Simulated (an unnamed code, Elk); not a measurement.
## How settings move the results for Ga

```
Ga
1.0
     1.45000   -4.06500    0.00000
     1.45000    4.06500    0.00000
     0.00000    0.00000    3.17000
Ga
2
Direct
  0.86700 0.13300 0.25000
  0.13300 0.86700 0.75000
```

Atoms are numbered in the order listed.

The cell is a measured one (Crystallography Open Database entry 9012485); the temperature and pressure of the measurement aren't taken into account, and nothing was relaxed.

Sphere radii of the base run: Ga 2.33 bohr.

Computed with Elk 11.2.3 with local patches, DFT, PBE, all-electron APW+lo, Dirac cores, scalar-relativistic bands.

Settings: a Γ-centred 12×12×10 k mesh, Fermi–Dirac smearing of 0.0816 eV, R·Kmax = 8 on the mean sphere radius, lmax = 10, no spin polarisation; the unnamed code's LAPW agrees with Elk's plain run of this crystal in finding no gap (where the two part, Elk's levels and gaps are left out). One setting is then changed at a time.

The energy still moves near the base value, so the base itself isn't converged in absolute energy; differences converge sooner.

| rgkmax | free energy less the base's (meV/atom) | Ga1 1s below the Fermi level (eV) | charge in the sphere of Ga1 (e) | loops | basis size at Γ |
| --- | --- | --- | --- | --- | --- |
| 8.0 (base) | 0.0 | 10222.81 | 29.469 | 17 | 207 |
| 5 | 1819 | 10222.19 | 29.428 | 15 | 79 |
| 6 | 582 | 10222.63 | 29.453 | 15 | 115 |
| 9 | -34.6 | 10222.82 | 29.470 | 17 | 275 |
| 4.5 | 2947 | 10221.78 | 29.408 | 16 | 65 |
| 7.5 | 45.9 | 10222.80 | 29.467 | 16 | 177 |

Wall time of the runs with 2 atoms in the input: unnamed code, 2 min. They ran on one thread of Arm Neoverse N1 or Arm Neoverse V1 (where recorded). Some hosts were shared with other jobs. The unnamed code was a development build.
